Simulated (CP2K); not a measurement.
# ZrSnTe (P4/nmm) in CP2K: relaxation of cell and atoms with PBEsol

Aim: the relaxation of cell and atoms of ZrSnTe with PBEsol.

All numbers are computed with CP2K 2026.2; they aren't measurements. Logs are shortened: lines on timing, memory, paths and dates and some standing lists are left out, and cuts for length are marked.

## (1) Starting point

Symmetry: P4/nmm, No. 129, tetragonal system. The conventional cell has a = 4.097 Å, b = 4.097 Å, c = 8.786 Å, α = 90.00°, β = 90.00°, γ = 90.00°. Around Te (site symmetry 4mm) lie 5 Zr at 3.07 to 3.13 Å. Sn (site symmetry -4m2) is surrounded by 4 Sn at 2.90 Å and 4 Zr at 3.09 Å. Zr (site symmetry 4mm) is surrounded by 5 Te at 3.07 to 3.13 Å and 4 Sn at 3.09 Å.

The cell comes from a database or a generator and needn't be the stable form of this composition.

## (2) Relaxation of cell and atoms, PBEsol, target pressure 20 GPa, at which the enthalpy is minimised

zrsnte_vcrelax.inp reads:

```
&GLOBAL
  PROJECT zrsnte_vcrelax
  RUN_TYPE CELL_OPT
  PRINT_LEVEL LOW
&END GLOBAL
&FORCE_EVAL
  METHOD QS
  STRESS_TENSOR ANALYTICAL
  &DFT
    BASIS_SET_FILE_NAME BASIS_MOLOPT_UZH
    POTENTIAL_FILE_NAME POTENTIAL_UZH
    &MGRID
      CUTOFF 450
      REL_CUTOFF 60
      NGRIDS 5
    &END MGRID
    &QS
      METHOD GPW
      EPS_DEFAULT 1.0E-10
      EXTRAPOLATION USE_PREV_P
    &END QS
    &KPOINTS
      SCHEME MONKHORST-PACK 5 5 3
      GAMMA_CENTERED T
    &END KPOINTS
    &SCF
      SCF_GUESS ATOMIC
      EPS_SCF 1.0E-6
      MAX_SCF 100
      ADDED_MOS 24
      CHOLESKY OFF
      EPS_EIGVAL 1.0E-7
      &DIAGONALIZATION ON
        ALGORITHM STANDARD
      &END DIAGONALIZATION
      &MIXING ON
        METHOD BROYDEN_MIXING
        ALPHA 0.4
        BETA 1.5
        NBUFFER 8
      &END MIXING
      &SMEAR ON
        METHOD FERMI_DIRAC
        ELECTRONIC_TEMPERATURE 1160.45
      &END SMEAR
    &END SCF
    &XC
      &XC_FUNCTIONAL
        &GGA_X_PBE_SOL
        &END GGA_X_PBE_SOL
        &GGA_C_PBE_SOL
        &END GGA_C_PBE_SOL
      &END XC_FUNCTIONAL
    &END XC
    &PRINT
      &KPOINTS ON
      &END KPOINTS
      &MULLIKEN ON
        &EACH
          CELL_OPT 0
        &END EACH
        ADD_LAST NUMERIC
      &END MULLIKEN
      &MO ON
        ENERGIES T
        OCCUPATION_NUMBERS T
        &EACH
          QS_SCF 0
          CELL_OPT 0
        &END EACH
        ADD_LAST NUMERIC
      &END MO
      &LOWDIN ON
        &EACH
          CELL_OPT 0
        &END EACH
        ADD_LAST NUMERIC
      &END LOWDIN
      &HIRSHFELD ON
        SHAPE_FUNCTION DENSITY
        &EACH
          CELL_OPT 0
        &END EACH
        ADD_LAST NUMERIC
      &END HIRSHFELD
    &END PRINT
  &END DFT
  &SUBSYS
    &CELL
      A 4.0970792600 0.0000000000 0.0000000000
      B 0.0000000000 4.0970792600 0.0000000000
      C 0.0000000000 0.0000000000 8.7858365800
      PERIODIC XYZ
    &END CELL
    &COORD
      SCALED
      Te  0.0000000000 0.5000000000 0.3805865400
      Te  0.5000000000 0.0000000000 0.6194134600
      Sn  0.5000000000 0.5000000000 0.0000000000
      Sn  0.0000000000 0.0000000000 0.0000000000
      Zr  0.0000000000 0.5000000000 0.7364346300
      Zr  0.5000000000 0.0000000000 0.2635653700
    &END COORD
    &KIND Te
      BASIS_SET TZVP-MOLOPT-PBE-GTH-q6
      POTENTIAL GTH-PBE-q6
    &END KIND
    &KIND Sn
      BASIS_SET TZVP-MOLOPT-PBE-GTH-q4
      POTENTIAL GTH-PBE-q4
    &END KIND
    &KIND Zr
      BASIS_SET TZVP-MOLOPT-PBE-GTH-q12
      POTENTIAL GTH-PBE-q12
    &END KIND
    &PRINT
      &ATOMIC_COORDINATES ON
      &END ATOMIC_COORDINATES
      &CELL ON
      &END CELL
    &END PRINT
  &END SUBSYS
  &PRINT
    &FORCES ON
    &END FORCES
    &STRESS_TENSOR ON
    &END STRESS_TENSOR
  &END PRINT
&END FORCE_EVAL
&MOTION
  &CELL_OPT
    OPTIMIZER BFGS
    MAX_ITER 40
    MAX_FORCE [eV*angstrom^-1] 0.03
    RMS_FORCE [eV*angstrom^-1] 0.03
    MAX_DR 1.0E-2
    RMS_DR 1.0E-2
    EXTERNAL_PRESSURE [bar] 200000.0
    PRESSURE_TOLERANCE [bar] 200
    KEEP_SPACE_GROUP T
  &END CELL_OPT
  &PRINT
    &TRAJECTORY ON
    &END TRAJECTORY
    &CELL ON
    &END CELL
    &FORCES ON
    &END FORCES
    &STRESS ON
    &END STRESS
    &RESTART OFF
    &END RESTART
    &RESTART_HISTORY OFF
    &END RESTART_HISTORY
  &END PRINT
&END MOTION
```

Potentials or basis: POTENTIAL_UZH Te GTH-PBE-q6, Sn GTH-PBE-q4, Zr GTH-PBE-q12; TZVP-MOLOPT-PBE-GTH basis.

Launch:

```
$ OMP_NUM_THREADS=1 mpirun -n 3 cp2k.psmp -i zrsnte_vcrelax.inp -o zrsnte_vcrelax.out
```

zrsnte_vcrelax.out:

```text

 CP2K| version string:                                       CP2K version 2026.2
 CP2K| Input file name                                        zrsnte_vcrelax.inp

 GLOBAL| Force Environment number                                              1
 GLOBAL| Basis set file name                                    BASIS_MOLOPT_UZH
 GLOBAL| Potential file name                                       POTENTIAL_UZH
 GLOBAL| MM Potential file name                                     MM_POTENTIAL
 GLOBAL| Coordinate file name                                      __STD_INPUT__
 GLOBAL| Method name                                                        CP2K
 GLOBAL| Project name                                             zrsnte_vcrelax
 GLOBAL| Run type                                                       CELL_OPT
 GLOBAL| FFT library                                                       FFTW3
 GLOBAL| Diagonalization library                                       ScaLAPACK
 GLOBAL| Cholesky decomposition library                                ScaLAPACK
 GLOBAL| DGEMM library                                                      BLAS
 GLOBAL| Direct generalized diagonalization requested                          F
 GLOBAL| Matrix multiplication library                                 ScaLAPACK
 GLOBAL| Global print level                                                  LOW
 GLOBAL| Total number of message passing processes                             3
 GLOBAL| Number of threads for this process                                    1
 GLOBAL| CPU model name                                                  UNKNOWN

 CELL| Volume [angstrom^3]:                                           147.479566
 CELL| Vector a [angstrom]:       4.097     0.000     0.000   |a| =     4.097079
 CELL| Vector b [angstrom]:       0.000     4.097     0.000   |b| =     4.097079
 CELL| Vector c [angstrom]:       0.000     0.000     8.786   |c| =     8.785837
 CELL| Angle (b,c), alpha [degree]:                                    90.000000
 CELL| Angle (a,c), beta  [degree]:                                    90.000000
 CELL| Angle (a,b), gamma [degree]:                                    90.000000
 CELL| Numerically orthorhombic:                                             YES
 CELL| Periodicity                                                           XYZ

 CELL_REF| Volume [angstrom^3]:                                       147.479566
 CELL_REF| Vector a [angstrom     4.097     0.000     0.000   |a| =     4.097079
 CELL_REF| Vector b [angstrom     0.000     4.097     0.000   |b| =     4.097079
 CELL_REF| Vector c [angstrom     0.000     0.000     8.786   |c| =     8.785837
 CELL_REF| Angle (b,c), alpha [degree]:                                90.000000
 CELL_REF| Angle (a,c), beta  [degree]:                                90.000000
 CELL_REF| Angle (a,b), gamma [degree]:                                90.000000
 CELL_REF| Numerically orthorhombic:                                         YES
 CELL_REF| Periodicity                                                       XYZ

[... 8 lines left out ...]
 TOTAL NUMBERS AND MAXIMUM NUMBERS

[... 1430 lines left out ...]
 OPT|
 OPT| RMS gradient                                                  0.0000073100
 OPT| Convergence limit for RMS gradient                            0.0005834072
 OPT| RMS gradient is converged                                              YES
 OPT|
 OPT| Pressure deviation [bar]                                     31.3247795924
 OPT| Pressure tolerance [bar]                                    200.0000000000
 OPT| Pressure is converged                                                  YES
 OPT| **************************************************************************

 *******************************************************************************
 ***                    GEOMETRY OPTIMIZATION COMPLETED                      ***
 *******************************************************************************

 write_final_structure: Optimization converged, writing XYZ file gladly:
  zrsnte_vcrelax-FINAL-1_14.xyz

 write_final_structure: Optimization converged, writing CIF file gladly:
  zrsnte_vcrelax-FINAL-1_14.cif

 write_final_structure: Done!

                    Reevaluating energy at the minimum

 CELL| Volume [angstrom^3]:                                           125.194965
 CELL| Vector a [angstrom]:       3.878     0.000     0.000   |a| =     3.878023
 CELL| Vector b [angstrom]:       0.000     3.878     0.000   |b| =     3.878023
 CELL| Vector c [angstrom]:       0.000     0.000     8.325   |c| =     8.324654
 CELL| Angle (b,c), alpha [degree]:                                    90.000000
 CELL| Angle (a,c), beta  [degree]:                                    90.000000
 CELL| Angle (a,b), gamma [degree]:                                    90.000000
 CELL| Numerically orthorhombic:                                             YES
 CELL| Periodicity                                                           XYZ
[... 757 lines left out ...]
 MO|     45               0.896617              24.398190               0.000000
 MO|     46               0.913705              24.863182               0.000000
 MO| Sum:                                                              44.000000
 MO| E(Fermi):            0.394528 a.u.         10.735652 eV

 [... the levels of further k-points ...]

 !-----------------------------------------------------------------------------!
                     Mulliken Population Analysis

 #  Atom  Element  Kind  Atomic population                           Net charge
       1     Te       1          5.855847                              0.144153
       2     Te       1          5.855847                              0.144153
       3     Sn       2          3.819565                              0.180435
       4     Sn       2          3.819564                              0.180436
       5     Zr       3         12.324588                             -0.324588
       6     Zr       3         12.324588                             -0.324588
 # Total charge                             44.000000                  0.000000

 !-----------------------------------------------------------------------------!

 !-----------------------------------------------------------------------------!
                           Hirshfeld Charges

  #Atom  Element  Kind  Ref Charge     Population                    Net charge
      1       Te     1       6.000          5.962                         0.038
      2       Te     1       6.000          5.962                         0.038
      3       Sn     2       4.000          4.022                        -0.022
      4       Sn     2       4.000          4.022                        -0.022
      5       Zr     3      12.000         12.016                        -0.016
      6       Zr     3      12.000         12.016                        -0.016

  Total Charge                                                            0.000
 !-----------------------------------------------------------------------------!

 LOWDIN POPULATION ANALYSIS

 #  Atom  Element  Kind  Atomic population                           Net charge
       1     Te       1          4.600833                              1.399167
       2     Te       1          4.600833                              1.399167
       3     Sn       2          3.782810                              0.217190
       4     Sn       2          3.782809                              0.217191
       5     Zr       3         13.616358                             -1.616358
       6     Zr       3         13.616358                             -1.616358
 # Total charge                             44.000000                  0.000000

 ENERGY| Total FORCE_EVAL ( QS ) energy [hartree]           -116.532036294883596
```

Wall time 5.9 min (3 MPI ranks of Arm Neoverse V1, shared host).

Results:

```
Free energy                                            : -3170.9980 eV
Relaxed volume                                         : 20.87 Å³/atom
Relaxed cell                                           : a = 3.878 Å, b = 3.878 Å, c = 8.325 Å, α = 90.00°, β = 90.00°, γ = 90.00°
Space group after relaxing (to 0.05 Å)                 : P4/nmm (No. 129)
Energy change on relaxing (the enthalpy is what falls) : +193.7 meV/atom
Ionic steps                                            : 16
Pressure after relaxing                                : 20.0 GPa
Band gap on the k mesh                                 : none (metal or under the smearing width)
Mulliken charges                                       : Te +0.14; Sn +0.18; Zr -0.32 e
Hirshfeld charges                                      : Te +0.04; Sn -0.02; Zr -0.02 e
```

The path:
```csv
step,energy change (eV),largest force (eV/Å),volume (Å³)
1,0.0000,0.1547,147.48
2,0.0212,0.1460,143.75
3,1.4068,0.4453,124.76
4,0.9946,0.3213,127.75
5,1.0205,0.2762,127.45
6,1.1963,0.3786,125.49
7,1.1527,0.3921,125.77
8,1.0123,0.3951,126.60
9,1.0324,0.2960,126.34
10,1.1236,0.2289,125.54
11,1.1643,0.1904,125.20
12,1.1875,0.0928,125.00
13,1.1793,0.0186,125.06
14,1.1657,0.0025,125.17
15,1.1620,0.0010,125.19
16,1.1620,0.0010,125.19
```

Final structure:
```xyz
6
Lattice="3.8780 0.0000 0.0000 0.0000 3.8780 0.0000 0.0000 0.0000 8.3247" Properties=species:S:1:pos:R:3 pbc="T T T"
Te    0.0000    1.9390    3.1875
Te    1.9390    0.0000    5.1371
Sn    1.9390    1.9390    0.0000
Sn    0.0000    0.0000    0.0000
Zr    0.0000    1.9390    6.1089
Zr    1.9390    0.0000    2.2158
```

Caveat: Mulliken charges move with the basis; with these potentials and basis sets, volumes of gold and of layered tellurides can stand 1.5 % and more from those of plane-wave programs; the volume moved by over 15 % at a fixed basis, so the end points are rough; the potentials were made for another functional, which shifts forces and pressure; the basis of atomic orbitals isn't converged, which shifts pressures, moduli and gaps. The run has no spin-orbit coupling, so splittings on Te are missing.
